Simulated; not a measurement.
A crystal relaxed with r2SCAN+rVV10 in a PAW code has space group R3m:H (No. 160) and a = 3.308 Å, c = 19.599 Å.

```
atom  site       x       y       z
  Mo    3a  0.0000  0.0000  0.3332
  Xx    3a  0.3333  0.6667  0.2487
  Xx    3a  0.6667  0.3333  0.0844
```

With r2SCAN the valence top lies at T and the conduction bottom at Γ–S₀ (0.55 of the way from Γ), 1.02 eV higher; the smallest vertical gap, at H₀–L (0.10 of the way from H₀), is 1.55 eV. The HSE06 gap is indirect, 1.41 eV (T to Γ–S₀ (0.55 of the way from Γ)), below the direct gap of 1.90 eV at H₀–L (0.08 of the way from H₀). Meshes: r2SCAN 10×10×10, HSE06 6×6×6.

Question: Which element is Xx?
A. Te
B. Se
C. O
D. S

Answer: B. Xx is Se: a 3-atom cell of MoSe2 (R3m) from a materials database. Mo is surrounded by 6 Se at 2.53 Å; Se is surrounded by 3 Mo at 2.53 Å.

Spin-unpolarised throughout; all numbers are computed.

Spin-orbit coupling is left out.

Where an edge lies off the special points, it is a point of the mesh or the k point where a search put PBE's edge or least direct gap, reused for the other functionals, whose own edges may lie a little apart.

Time and hardware: 7 timed runs behind this (inputs of 3 atoms) took 10 s to 4.5 min of wall time each (median 40 s), on 2 threads of Arm Neoverse V1. Among them: PBE band structure, 12 s; HSE06 single point, 4.5 min. Each time covers all that its run computed. The hosts were shared, and the program was a development build.
